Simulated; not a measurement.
# Point defect: In on a Si site in Si

Level of theory: DFT PBE, scalar-relativistic, plane waves, PAW. Run with 420 eV cutoff, 3×3×3 k-mesh, Gaussian smearing of 0.01 eV, collinear spin in charge 0 alone.

Host crystal, relaxed:

```
Si
1.0
     0.00000    2.73505    2.73505
     2.73505    0.00000    2.73505
     2.73505    2.73505    0.00000
Si
2
Direct
  0.75000 0.75000 0.75000
  0.50000 0.50000 0.50000
```

Supercell of 32 atoms, rows in host cell vectors: -1 3 -1; 3 -1 -1; -1 -1 -1. Atoms relax at the host's cell from a start displaced at random by 0.06 Å near the defect, so other minima may exist. The cell is small, so energies carry finite-size errors of tenths of an eV. The host's Kohn–Sham gap is 0.61 eV. Atoms are taken from and returned to the elements' standard states. Charged cells are corrected for image charges with the computed static dielectric tensor (mean 13.0) and aligned with the host's potential at far atoms (alignment terms reach 0.31 eV; the program doubts the alignment in some charges, where it is up to 0.31 eV). No band-filling term is added, and the Fermi level counts from the host's valence band top.

Starting moments were lost in some runs.

Defect: In on a Si site set at (0.750, 0.750, 0.750) of the host cell. Before relaxation its nearest neighbours are 4 Si at 2.37 Å.

| charge | E_f at the valence band top (eV) | over the neutral state (eV) | moment (μB) | largest move (Å) | atoms near the site |
| --- | --- | --- | --- | --- | --- |
| 0 | 1.40 | 0.00 | 0.00 | 0.17 | 2 Si at 2.53 Å, 2 Si at 2.54 Å |
| -1 | 1.64 | 0.24 | 0.00 | 0.16 | 4 Si at 2.53 Å |

Among the charges computed the stable one is 0 at the valence band top, changing to -1 at 0.24 eV. In charge 0 the cell has partly filled bands: a level of the defect may be part filled, the carrier may sit in the host's bands, or levels may cross between the k points, so transitions that involve it are doubtful.

Cost: 3 runs of about 48 core-minutes in all, on Intel Xeon Processor @ 2.10GHz (Emerald Rapids) (shared hosts).